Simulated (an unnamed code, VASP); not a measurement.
GaP in VASP and in the unnamed code

Contents of INCAR:

```
SYSTEM = GaP
ALGO = Normal
EDIFF = 1E-6
ENCUT = 520
GGA = PE
ISIF = 2
ISMEAR = 0
LASPH = .TRUE.
LCHARG = .FALSE.
LREAL = .FALSE.
LWAVE = .FALSE.
NBANDS = 26
NELM = 100
PREC = Accurate
SIGMA = 0.05
```

Contents of KPOINTS:

```
k-points
0
G
  9 9 4
  0 0 0
```

The input POSCAR:

```
GaP
1.0
    3.8811120725      0.0000000000      0.0000000000
   -1.9405560363      3.3611416497      0.0000000000
    0.0000000000      0.0000000000      7.3527321627
Ga P
2 2
Direct
    0.6666666667      0.3333333333      0.4999502976
    0.3333333333      0.6666666667      0.9999502976
    0.6666666667      0.3333333333      0.8740497024
    0.3333333333      0.6666666667      0.3740497024
```

Input for the unnamed code:

```yaml
crystal:
  lattice:
    - [3.8811120725, 0.0, 0.0]
    - [-1.9405560363, 3.3611416497, 0.0]
    - [0.0, 0.0, 7.3527321627]
  atoms:
    - { symbol: Ga, position: [0.6666666667, 0.3333333333, 0.4999502976] }
    - { symbol: Ga, position: [0.3333333333, 0.6666666667, 0.9999502976] }
    - { symbol: P, position: [0.6666666667, 0.3333333333, 0.8740497024] }
    - { symbol: P, position: [0.3333333333, 0.6666666667, 0.3740497024] }
basis:
  ecutwfc: 420
kpoints:
  mp_grid: { grid: [9, 9, 4] }
hamiltonian:
  xc: pbe
scf:
  occupations: { method: gaussian, width: 0.05 }
output:
  forces: true
  stress: true
  eigenvalues: true
```

Change from the starting cell: strain +0.1500 x Voigt [0, 0, 1, 0, 0, 0], atoms carried along.

Alike in both runs: task single point; functional PBE; k mesh 9 × 9 × 4; occupations gaussian, width 0.05 eV; no spin polarisation.

|  | VASP | unnamed code |
| --- | --- | --- |
| version | VASP 6.6.1 | unnamed code |
| potentials or method | VASP PAW PBE potentials, release 64 (Ga_d, P) | scalar-relativistic, plane waves, PAW |
| plane-wave cutoff (eV) | 520 | 420 |
| valence electrons in the cell | 36 | 36 |

VASP gave:

```
gap on the k mesh at the Fermi level (eV)       : 0.13
least direct gap on the mesh (eV)               : 0.13
pressure (GPa)                                  : -6.0
largest component of the traceless stress (GPa) : 8.25
rms of the force components (eV/Å)              : 0.064
```

Q: Which values does the unnamed code return?

A: gap on the k mesh at the Fermi level (eV): 0.13; least direct gap on the mesh (eV): 0.13; pressure (GPa): -6.0; largest component of the traceless stress (GPa): 8.25; rms of the force components (eV/Å): 0.062.

Atom by atom the forces differ by 0.003 eV/Å (rms over components). The functional is the same, so the differences come from potentials, cutoffs and numerics.
